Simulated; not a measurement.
## Field gradients at the nuclei of BaGaGeH

```
Ba Ga Ge H
1.0
     4.37580    0.00000    0.00000
    -2.18790    3.78955    0.00000
     0.00000    0.00000    5.26870
Ba Ga Ge H
1 1 1 1
Direct
  0.33333 0.66667 0.00000
  0.00000 0.00000 0.55060
  0.66667 0.33333 0.44630
  0.00000 0.00000 0.88300
```

Atoms are numbered in the order listed.

The cell is COD entry 4124024, as deposited and not checked against the literature; nothing was relaxed.

Levels of theory: DFT, PBE, all-electron PAW with datasets made for the crystal, scalar-relativistic; DFT, PBE, PAW with the program's default frozen-core files, scalar-relativistic.

For the crystal-made all-electron datasets (AE datasets): a Γ-centred 8×8×6 k mesh, Fermi–Dirac smearing of 0.02 eV, cutoff 360 eV (chosen by the program for this cell), no spin polarisation. PAW takes a cutoff of 420 eV at this cell. The runs share mesh, smearing and spin set-up.

Spin–orbit coupling is left out, which moves gradients at and beside heavy atoms by some per cent and at worst by a factor of two.

Vzz is the principal value of largest size of the traceless field-gradient tensor, in 10²¹ V/m², and η = (Vxx − Vyy)/Vzz with |Vzz| ≥ |Vyy| ≥ |Vxx|.

| site | site symmetry | Vzz (η), AE datasets | Vzz (η), PAW |
| --- | --- | --- | --- |
| Ba1 | 3m. | 4.72 (η = 0.00) | 4.71 (η = 0.00) |
| Ga2 | 3m. | 2.46 (η = 0.00) | 2.46 (η = 0.00) |
| Ge3 | 3m. | -8.56 (η = 0.00) | -8.60 (η = 0.00) |
| H4 | 3m. | 0.35 (η = 0.00) | 0.36 (η = 0.00) |

Of two timed runs behind this (inputs of 4 atoms), the shorter took 68 s of wall time and the longer 93 s, on one thread of Arm Neoverse V1. Launch command: `dft run input.yaml --threads 1 --pin off --max-ram 4096MiB --backend cpu --events-out ev --progress --plain --runs-dir out`. The hosts were shared, so the times are rough. The program was a development build.
